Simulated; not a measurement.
**Pd2B under pressure: fit and missing row**

Pd2B, Pnnm, a = 4.707 Å, b = 5.138 Å, c = 3.147 Å. The structure is a COD entry; whether it is the stable form wasn't checked. The program: r2SCAN, PAW, 500 eV, Γ-centred 8×8×12 mesh on 6 atoms, Gaussian smearing 0.10 eV; no spin polarisation. Cell and atoms are relaxed at each pressure, and no other structure is tried, so the rows at high pressure may lie past a change of phase.

```
V (Å³/atom) P (GPa)
          ?    14.96
     12.204     7.96
     12.490     3.02
     12.686     0.02
     12.907    -3.01
```

Problem. Take V0 = 12.686 Å³/atom, count pressures from its P0 = 0.02 GPa, fit the third-order Birch–Murnaghan form to the other rows, and predict the missing volume.

Solution. With the Eulerian strain f = ½[(V0/V)^(2/3) − 1] and y = (P − P0)/[3f(1 + 2f)^(5/2)], the form is the line y = B0 + 1.5 B0 (B0′ − 4) f. Rows (f, y): 0.01308, 189.7; 0.00522, 186.7; -0.00572, 181.7. Means f = 0.004193, y = 186.03; Σ(Δf)² = 0.0001783, ΣΔfΔy = 0.07623; the slope is their ratio. y = 184.2 + 427.5 f GPa, so B0 = 184.2 GPa and B0′ = 4 + 2 × (427.5)/(3 × 184.2) = 5.55. P = 14.96 GPa is met at f = 0.02295 (y = 194.01), so V = V0 (1 + 2f)^(−3/2) = 11.860 Å³/atom. The run gave 11.856 Å³/atom, so the fit is 0.004 Å³/atom too high, a small miss on the scale of the series. The form still works here, 64 % of the fitted range beyond its end.

Cost: 5 of the runs behind this (inputs of 6 atoms) needed 6 to 8.3 min of wall time each (median 6.1 min), on one thread of Arm Neoverse V1. Of these: r2SCAN cell relaxation, 8.3 min. Launch command: `dft run input.yaml --threads 1 --pin off --max-ram 2560MiB --backend cpu --events-out ev --progress --plain --runs-dir out`. The hosts were shared, and the program was a development build.
